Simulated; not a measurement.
**Ni2Ge: freezing in a mode**

Aim: for Ni2Ge, freeze in mode 17 at growing amplitude.

Program: an electronic-structure code. Level of theory: DFT PBEsol, scalar-relativistic, plane waves, PAW. These are calculated values, not measurements.

1 further run of the same task is left out (set aside as unsound or not needed). Runs told in other sessions of the task aren't counted.

### 1 The system as given

It takes space group P6_3/mmc (No. 194, hexagonal). Conventional cell: a = 3.972 Å, b = 3.972 Å, c = 5.014 Å, α = 90.00°, β = 90.00°, γ = 120.00°. Ni (site symmetry -6m2) is surrounded by 5 Ge at 2.29 to 2.51 Å and 6 Ni at 2.61 Å. Ni (site symmetry -3m) is surrounded by 8 Ni at 2.51 to 2.61 Å and 6 Ge at 2.61 Å. Ge (site symmetry -6m2) has 11 Ni at 2.29 to 2.61 Å in its first shell of neighbours.

Structure file:

```cif
data_structure
_symmetry_space_group_name_H-M 'P6_3/mmc'
_symmetry_Int_Tables_number 194
_cell_length_a 3.9720
_cell_length_b 3.9720
_cell_length_c 5.0141
_cell_angle_alpha 90.000
_cell_angle_beta 90.000
_cell_angle_gamma 120.000
_cell_volume 68.51
loop_
_atom_site_label
_atom_site_type_symbol
_atom_site_symmetry_multiplicity
_atom_site_Wyckoff_symbol
_atom_site_fract_x
_atom_site_fract_y
_atom_site_fract_z
_atom_site_occupancy
Ni1 Ni 2 d 0.66667 0.33333 0.25000 1
Ni2 Ni 2 a 0.00000 0.00000 0.00000 1
Ge1 Ge 2 c 0.66667 0.33333 0.75000 1
```

It goes back to an entry of the Materials Project, which need not be the stable form.

This cell was relaxed beforehand with the same method: volume 11.42 Å³/atom, gap on the mesh none (metal).

### 2 Zero of energy

Reference values: F = -31728.9088 eV; pressure 0.04 GPa; largest force 0.000 eV/Å; gap on the mesh none (metal). It was computed beforehand with the settings of the runs below.

### 3 Next: freezing in a mode

Mode 17 of the phonon run on this cell, counted from the lowest, is frozen in: each atom moves by x times its row below, so x is the largest displacement.

```
atom      ux     uy     uz
 Ni1  -1.000  0.000  0.000
 Ni2   1.000  0.000  0.000
 Ni3   0.000  0.000  0.000
 Ni4   0.000  0.000  0.000
 Ge5  -0.851  0.000  0.000
 Ge6   0.851  0.000  0.000
```

### 4 Point x = -0.200 Å

The input, input.yaml:

```yaml
crystal:
  lattice:
    - [3.9719628383, 0.0, 0.0]
    - [-1.9859814191, 3.4398207208, 0.0]
    - [0.0, 0.0, 5.014059427]
  atoms:
    - { symbol: Ni, position: [0.717019605, 0.3333333333, 0.25] }
    - { symbol: Ni, position: [0.282980395, 0.6666666667, 0.75] }
    - { symbol: Ni, position: [0.0, 0.0, 0.0] }
    - { symbol: Ni, position: [0.0, 0.0, 0.5] }
    - { symbol: Ge, position: [0.7095078473, 0.3333333333, 0.75] }
    - { symbol: Ge, position: [0.2904921527, 0.6666666667, 0.25] }
basis:
  ecutwfc: 420
kpoints:
  mp_grid: { grid: [12, 12, 10] }
hamiltonian:
  xc: pbesol
scf:
  occupations: { method: gaussian, width: 0.15 }
output:
  forces: true
  stress: true
  eigenvalues: true
```

Started as:

```sh
> dft run input.yaml --threads 2 --pin off --max-ram 5120MiB --backend cpu --events-out ev --progress --plain --runs-dir out
```

Standard output, cut to the lines that bear on the results:

```text
Warning: RAYON_NUM_THREADS=2 ignored (pool sized by the plan → 2); use --threads N
[...]
Pseudopotentials: kind: paw
Pseudopotential: Ni, paw, valence charge 18, recommended cutoff 420 eV (normal), Ni.paw
Pseudopotential: Ge, paw, valence charge 14, recommended cutoff 420 eV (normal), Ge.paw
Functional definition: PBEsol
[...]
Crystal: 6 atoms, lattice volume = 68.506 Å³
Basis set: ecut = 420 eV, 1385 PW (Γ), exchange–correlation on 54×54×72 points (8 copies of the dense FFT grid, shifted against one another)
Bands: 60, of which v1, the nominal top of the filled ones, is band 50 counted from 1 (49 counted from 0)
Symmetry: 4 space group operations
Space group: P21/m (ITA 11), of the structure as read, at distance tolerance 4.1e-5 Å
k-points: 444 of 1440
[...]
SCF iter   1: F=—  HF=-31727.285707 eV  |F-HF|=—  |Δ(HF+E_count)|=         —  Δρ=2.00e-2  dr2=1.41e-1  ethr=1.77e-3  ⟨swp⟩=5.5  Hψ=84250  notcnv=0  defer=361
[...]
SCF iter   8: F=-31727.260474 eV  HF=-31727.260474 eV  |F-HF|=5.06e-9  |Δ(HF+E_count)|=   5.15e-8  Δρ=3.71e-6  dr2=7.64e-9  ethr=1.00e-10  ⟨swp⟩=4.0  Hψ=94147  notcnv=0
[...]
SCF converged after 8 iterations
Free energy (F): -31727.260474 eV
[...]
E sigma→0 (E₀):  -31727.240161 eV
Entropy (-TS):   -0.040625 eV (-6.771 meV/atom)
Fermi energy:    18.236471 eV
[...]
--- Forces (eV/Å), atoms counted from 1 ---
  atom   1  Ni    -4.90593582    -2.00923618     0.00000000
  atom   2  Ni     4.90593582     2.00923618     0.00000000
  atom   3  Ni     0.00000000     0.00000000     0.00000000
  atom   4  Ni     0.00000000     0.00000000     0.00000000
  atom   5  Ge    -5.03363500    -2.22020307     0.00000000
  atom   6  Ge     5.03363500     2.22020307     0.00000000
[...]
--- Stress (GPa, compression-positive) ---
       22.332743      17.798081       0.000000
       17.798081      12.164483      -0.000000
        0.000000      -0.000000       2.121600
  P = ⅓ Tr σ = 12.2063 GPa (122.063 kbar)
--- Band table (eV; the first three rows and the last of 444) ---
[...]
```

Wall time 70 s (2 threads of Arm Neoverse V1, shared host); peak memory 1.3 GiB.

### 5 Point x = 0.150 Å

The input, input.yaml:

```yaml
crystal:
  lattice:
    - [3.9719628383, 0.0, 0.0]
    - [-1.9859814191, 3.4398207208, 0.0]
    - [0.0, 0.0, 5.014059427]
  atoms:
    - { symbol: Ni, position: [0.6289019629, 0.3333333333, 0.25] }
    - { symbol: Ni, position: [0.3710980371, 0.6666666667, 0.75] }
    - { symbol: Ni, position: [0.0, 0.0, 0.0] }
    - { symbol: Ni, position: [0.0, 0.0, 0.5] }
    - { symbol: Ge, position: [0.6345357812, 0.3333333333, 0.75] }
    - { symbol: Ge, position: [0.3654642188, 0.6666666667, 0.25] }
basis:
  ecutwfc: 420
kpoints:
  mp_grid: { grid: [12, 12, 10] }
hamiltonian:
  xc: pbesol
scf:
  occupations: { method: gaussian, width: 0.15 }
output:
  forces: true
  stress: true
  eigenvalues: true
```

Started as:

```sh
> dft run input.yaml --threads 2 --pin off --max-ram 5120MiB --backend cpu --events-out ev --progress --plain --runs-dir out
```

Standard output, cut to the lines that bear on the results:

```text
[...]
SCF converged after 8 iterations
Free energy (F): -31728.028205 eV
[...]
E sigma→0 (E₀):  -31728.007830 eV
Entropy (-TS):   -0.040750 eV (-6.792 meV/atom)
Fermi energy:    18.238566 eV
[...]
--- Forces (eV/Å), atoms counted from 1 ---
  atom   1  Ni     3.33325918    -1.06239781     0.00000000
  atom   2  Ni    -3.33325918     1.06239781     0.00000000
  atom   3  Ni     0.00000000    -0.00000000    -0.00000000
  atom   4  Ni     0.00000000    -0.00000000     0.00000000
  atom   5  Ge     3.45124844    -1.17960501     0.00000000
  atom   6  Ge    -3.45124844     1.17960501     0.00000000
[...]
--- Stress (GPa, compression-positive) ---
       12.587395     -11.760650       0.000000
      -11.760650       6.370249      -0.000000
        0.000000      -0.000000       1.170917
  P = ⅓ Tr σ = 6.7095 GPa (67.095 kbar)
--- Band table (eV; the first three rows and the last of 444) ---
[...]
```

It took 71 s on 2 threads of Arm Neoverse V1, shared host; peak memory 1.3 GiB.

### 6 x = -0.100 Å

The input, input.yaml:

```yaml
crystal:
  lattice:
    - [3.9719628383, 0.0, 0.0]
    - [-1.9859814191, 3.4398207208, 0.0]
    - [0.0, 0.0, 5.014059427]
  atoms:
    - { symbol: Ni, position: [0.6918431359, 0.3333333333, 0.25] }
    - { symbol: Ni, position: [0.3081568641, 0.6666666667, 0.75] }
    - { symbol: Ni, position: [0.0, 0.0, 0.0] }
    - { symbol: Ni, position: [0.0, 0.0, 0.5] }
    - { symbol: Ge, position: [0.688087257, 0.3333333333, 0.75] }
    - { symbol: Ge, position: [0.311912743, 0.6666666667, 0.25] }
basis:
  ecutwfc: 420
kpoints:
  mp_grid: { grid: [12, 12, 10] }
hamiltonian:
  xc: pbesol
scf:
  occupations: { method: gaussian, width: 0.15 }
output:
  forces: true
  stress: true
  eigenvalues: true
```

Started as:

```sh
> dft run input.yaml --threads 2 --pin off --max-ram 5120MiB --backend cpu --events-out ev --progress --plain --runs-dir out
```

Standard output, cut to the lines that bear on the results:

```text
Warning: RAYON_NUM_THREADS=2 ignored (pool sized by the plan → 2); use --threads N
[...]
[... 4 set-up lines as earlier in the session ...]
[...]
Crystal: 6 atoms, lattice volume = 68.506 Å³
Basis set: ecut = 420 eV, 1385 PW (Γ), exchange–correlation on 54×54×72 points (8 copies of the dense FFT grid, shifted against one another)
Bands: 60, of which v1, the nominal top of the filled ones, is band 50 counted from 1 (49 counted from 0)
[... 2 set-up lines as earlier in the session ...]
k-points: 444 of 1440
[...]
SCF iter   1: F=—  HF=-31728.561141 eV  |F-HF|=—  |Δ(HF+E_count)|=         —  Δρ=2.18e-2  dr2=1.81e-1  ethr=1.77e-3  ⟨swp⟩=5.5  Hψ=82761  notcnv=0  defer=357
[...]
SCF iter   8: F=-31728.532183 eV  HF=-31728.532183 eV  |F-HF|=3.23e-8  |Δ(HF+E_count)|=   4.74e-8  Δρ=7.48e-6  dr2=3.43e-8  ethr=1.00e-10  ⟨swp⟩=4.0  Hψ=94383  notcnv=0
[...]
SCF converged after 8 iterations
Free energy (F): -31728.532183 eV
[...]
E sigma→0 (E₀):  -31728.511440 eV
Entropy (-TS):   -0.041487 eV (-6.915 meV/atom)
Fermi energy:    18.239424 eV
[...]
--- Forces (eV/Å), atoms counted from 1 ---
  atom   1  Ni    -2.05679661    -0.45252706     0.00000000
  atom   2  Ni     2.05679661     0.45252706     0.00000000
  atom   3  Ni    -0.00000000    -0.00000000     0.00000000
  atom   4  Ni    -0.00000000    -0.00000000     0.00000000
  atom   5  Ge    -2.14780010    -0.50341702     0.00000000
  atom   6  Ge     2.14780010     0.50341702     0.00000000
[...]
--- Stress (GPa, compression-positive) ---
        5.616233       7.109990       0.000000
        7.109990       2.699435      -0.000000
        0.000000      -0.000000       0.531969
  P = ⅓ Tr σ = 2.9492 GPa (29.492 kbar)
--- Band table (eV; the first three rows and the last of 444) ---
[...]
```

It took 70 s on 2 threads of Arm Neoverse V1, shared host; peak memory 1.3 GiB.

### 7 At x = 0.050 Å

The input, input.yaml:

```yaml
crystal:
  lattice:
    - [3.9719628383, 0.0, 0.0]
    - [-1.9859814191, 3.4398207208, 0.0]
    - [0.0, 0.0, 5.014059427]
  atoms:
    - { symbol: Ni, position: [0.6540784321, 0.3333333333, 0.25] }
    - { symbol: Ni, position: [0.3459215679, 0.6666666667, 0.75] }
    - { symbol: Ni, position: [0.0, 0.0, 0.0] }
    - { symbol: Ni, position: [0.0, 0.0, 0.5] }
    - { symbol: Ge, position: [0.6559563715, 0.3333333333, 0.75] }
    - { symbol: Ge, position: [0.3440436285, 0.6666666667, 0.25] }
basis:
  ecutwfc: 420
kpoints:
  mp_grid: { grid: [12, 12, 10] }
hamiltonian:
  xc: pbesol
scf:
  occupations: { method: gaussian, width: 0.15 }
output:
  forces: true
  stress: true
  eigenvalues: true
```

Started as:

```sh
> dft run input.yaml --threads 2 --pin off --max-ram 5120MiB --backend cpu --events-out ev --progress --plain --runs-dir out
```

Standard output, cut to the lines that bear on the results:

```text
[...]
SCF converged after 8 iterations
Free energy (F): -31728.816875 eV
[...]
E sigma→0 (E₀):  -31728.795697 eV
Entropy (-TS):   -0.042357 eV (-7.059 meV/atom)
Fermi energy:    18.240420 eV
[...]
--- Forces (eV/Å), atoms counted from 1 ---
  atom   1  Ni     0.97896045    -0.11046749     0.00000000
  atom   2  Ni    -0.97896045     0.11046749     0.00000000
  atom   3  Ni     0.00000000     0.00000000    -0.00000000
  atom   4  Ni     0.00000000    -0.00000000     0.00000000
  atom   5  Ge     1.02842453    -0.12288222     0.00000000
  atom   6  Ge    -1.02842453     0.12288222     0.00000000
[...]
--- Stress (GPa, compression-positive) ---
        1.428426      -3.342302       0.000000
       -3.342302       0.676822      -0.000000
        0.000000      -0.000000       0.179027
  P = ⅓ Tr σ = 0.7614 GPa (7.614 kbar)
--- Band table (eV; the first three rows and the last of 444) ---
[...]
```

Run time: 65 s. Hardware: 2 threads of Arm Neoverse V1, shared host; peak memory 1.3 GiB.

### 8 x = 0.175 Å

The input, input.yaml:

```yaml
crystal:
  lattice:
    - [3.9719628383, 0.0, 0.0]
    - [-1.9859814191, 3.4398207208, 0.0]
    - [0.0, 0.0, 5.014059427]
  atoms:
    - { symbol: Ni, position: [0.6226078456, 0.3333333333, 0.25] }
    - { symbol: Ni, position: [0.3773921544, 0.6666666667, 0.75] }
    - { symbol: Ni, position: [0.0, 0.0, 0.0] }
    - { symbol: Ni, position: [0.0, 0.0, 0.5] }
    - { symbol: Ge, position: [0.6291806336, 0.3333333333, 0.75] }
    - { symbol: Ge, position: [0.3708193664, 0.6666666667, 0.25] }
basis:
  ecutwfc: 420
kpoints:
  mp_grid: { grid: [12, 12, 10] }
hamiltonian:
  xc: pbesol
scf:
  occupations: { method: gaussian, width: 0.15 }
output:
  forces: true
  stress: true
  eigenvalues: true
```

Started as:

```sh
> dft run input.yaml --threads 2 --pin off --max-ram 5120MiB --backend cpu --events-out ev --progress --plain --runs-dir out
```

Standard output, cut to the lines that bear on the results:

```text
[...]
SCF converged after 8 iterations
Free energy (F): -31727.680782 eV
[...]
E sigma→0 (E₀):  -31727.660483 eV
Entropy (-TS):   -0.040599 eV (-6.767 meV/atom)
Fermi energy:    18.237820 eV
[...]
--- Forces (eV/Å), atoms counted from 1 ---
  atom   1  Ni     4.07666594    -1.48796140     0.00000000
  atom   2  Ni    -4.07666594     1.48796140     0.00000000
  atom   3  Ni    -0.00000000    -0.00000000    -0.00000000
  atom   4  Ni    -0.00000000    -0.00000000     0.00000000
  atom   5  Ge     4.20164932    -1.64874435     0.00000000
  atom   6  Ge    -4.20164932     1.64874435     0.00000000
[...]
--- Stress (GPa, compression-positive) ---
       17.114836     -14.573487       0.000000
      -14.573488       8.964604      -0.000000
        0.000000      -0.000000       1.606601
  P = ⅓ Tr σ = 9.2287 GPa (92.287 kbar)
--- Band table (eV; the first three rows and the last of 444) ---
[...]
```

Wall time 68 s (2 threads of Arm Neoverse V1, shared host); peak memory 1.3 GiB.

### 9 At x = 0.125 Å

The input, input.yaml:

```yaml
crystal:
  lattice:
    - [3.9719628383, 0.0, 0.0]
    - [-1.9859814191, 3.4398207208, 0.0]
    - [0.0, 0.0, 5.014059427]
  atoms:
    - { symbol: Ni, position: [0.6351960802, 0.3333333333, 0.25] }
    - { symbol: Ni, position: [0.3648039198, 0.6666666667, 0.75] }
    - { symbol: Ni, position: [0.0, 0.0, 0.0] }
    - { symbol: Ni, position: [0.0, 0.0, 0.5] }
    - { symbol: Ge, position: [0.6398909288, 0.3333333333, 0.75] }
    - { symbol: Ge, position: [0.3601090712, 0.6666666667, 0.25] }
basis:
  ecutwfc: 420
kpoints:
  mp_grid: { grid: [12, 12, 10] }
hamiltonian:
  xc: pbesol
scf:
  occupations: { method: gaussian, width: 0.15 }
output:
  forces: true
  stress: true
  eigenvalues: true
```

Started as:

```sh
> dft run input.yaml --threads 2 --pin off --max-ram 5120MiB --backend cpu --events-out ev --progress --plain --runs-dir out
```

Standard output, cut to the lines that bear on the results:

```text
Warning: RAYON_NUM_THREADS=2 ignored (pool sized by the plan → 2); use --threads N
[...]
[... 4 set-up lines as earlier in the session ...]
[...]
Crystal: 6 atoms, lattice volume = 68.506 Å³
Basis set: ecut = 420 eV, 1385 PW (Γ), exchange–correlation on 54×54×72 points (8 copies of the dense FFT grid, shifted against one another)
Bands: 60, of which v1, the nominal top of the filled ones, is band 50 counted from 1 (49 counted from 0)
[... 2 set-up lines as earlier in the session ...]
k-points: 444 of 1440
[...]
SCF iter   1: F=—  HF=-31728.338072 eV  |F-HF|=—  |Δ(HF+E_count)|=         —  Δρ=2.14e-2  dr2=1.70e-1  ethr=1.77e-3  ⟨swp⟩=5.5  Hψ=83164  notcnv=0  defer=345
[...]
SCF iter   8: F=-31728.309966 eV  HF=-31728.309966 eV  |F-HF|=3.43e-8  |Δ(HF+E_count)|=   4.49e-8  Δρ=7.72e-6  dr2=3.53e-8  ethr=1.00e-10  ⟨swp⟩=4.0  Hψ=94381  notcnv=0
[...]
SCF converged after 8 iterations
Free energy (F): -31728.309966 eV
[...]
E sigma→0 (E₀):  -31728.289434 eV
Entropy (-TS):   -0.041064 eV (-6.844 meV/atom)
Fermi energy:    18.239020 eV
[...]
--- Forces (eV/Å), atoms counted from 1 ---
  atom   1  Ni     2.66400928    -0.72050157     0.00000000
  atom   2  Ni    -2.66400928     0.72050157     0.00000000
  atom   3  Ni     0.00000000     0.00000000    -0.00000000
  atom   4  Ni     0.00000000     0.00000000     0.00000000
  atom   5  Ge     2.77060608    -0.80103028     0.00000000
  atom   6  Ge    -2.77060608     0.80103028     0.00000000
[...]
--- Stress (GPa, compression-positive) ---
        8.754147      -9.294385       0.000000
       -9.294385       4.303838      -0.000000
        0.000000      -0.000000       0.813510
  P = ⅓ Tr σ = 4.6238 GPa (46.238 kbar)
--- Band table (eV; the first three rows and the last of 444) ---
[...]
```

Wall time 68 s (2 threads of Arm Neoverse V1, shared host); peak memory 1.3 GiB.

### 10 The scan collected

All points in order; energies are free energies above the reference cell:

```csv
x (Å),ΔE (meV/cell),force along the mode (eV/Å),pressure (GPa)
-0.200,1648.4,18.377,12.2
-0.100,376.7,7.768,2.9
0.000,0.0,0.000,0.0
0.050,92.0,-3.708,0.8
0.125,598.9,-10.043,4.6
0.150,880.6,-12.539,6.7
0.175,1228.1,-15.303,9.2
```

Not run, since symmetry makes them alike: 0.200 repeats -0.200, -0.150 repeats 0.150, 0.100 repeats -0.100, -0.050 repeats 0.050. Energy, pressure and gap are the same there.

### 11 Results

| quantity | value |
| --- | --- |
| harmonic wavenumber of the mode | 299 cm⁻¹ |
| the same from the force at an amplitude of 0.050 Å | 301 cm⁻¹ |

The force at the smallest amplitude gives 301 cm⁻¹ against 299 cm⁻¹ from the phonon run, so the curve is close to a parabola there. The undisturbed cell stays the lowest of the sampled points. Spin polarisation is off in the runs that give these values; a magnetic solution could lie lower.
